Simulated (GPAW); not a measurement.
## NbTe2 in GPAW: convergence with plane-wave cutoff (eV)

The system is NbTe2.

```
Te Nb
1.0
     3.72046    0.00000    0.00000
    -1.86023    3.22202    0.00000
     0.00000    0.00000    7.14827
Te Nb
2 1
Cartesian
  0.0000 2.1480 1.8183
  1.8602 1.0740 5.3300
  0.0000 0.0000 0.0000
```

Measurements of this composition are mostly on another form, of space group No. 12.

```yaml
Program: GPAW 26.7.0
Task: convergence study
Functional: LDA
Potentials_or_basis: the program's PAW data sets (release 1.2.1) made for this functional
Cutoff: 200 eV
Basis: pw
k_mesh: 6 × 6 × 3
Occupations: fermi-dirac, width 0.05 eV
Spin: no spin polarisation
```

These are the settings of the first run; the series varies plane-wave cutoff (eV), with any setting tied to it.

Hardware: 1 thread of Arm Neoverse V2, on a shared host.

Task: The values tried are 200, 250, 300, 350, 400, 500, 600, 800, 1000, loosest first. From which on does the pressure stay within 0.1 GPa of the tightest run that finished?

Result: From 500 on.

```
plane-wave cutoff (eV)  energy less the tightest run, at zero smearing (meV/atom)  pressure (GPa)  largest force (eV/Å)  SCF cycles  CPU time (s)  peak memory (GiB)
                   200                                                     211.65           -7.43                 0.367          11           5.5               0.13
                   250                                                     115.52           -7.03                 0.373          11           6.4               0.13
                   300                                                      58.47           -6.57                 0.390          11           7.5               0.14
                   350                                                      29.76           -6.20                 0.384          11            10               0.15
                   400                                                      14.53           -5.96                 0.381          11            13               0.15
                   500                                                       3.43           -5.75                 0.384          11            13               0.17
                   600                                                       0.70           -5.69                 0.385          11            22               0.18
                   800                                                       0.01           -5.66                 0.385          11            26               0.21
                  1000                                                       0.00           -5.66                 0.385          11            41               0.25
```

Against the tightest run, the energy stays within 1 meV/atom from 600 on; the largest force stays within 0.005 eV/Å from 350 on. The tightest run that finished is the yardstick and may itself not be fully converged.

Spin-orbit coupling is left out, which matters for the levels of Te.
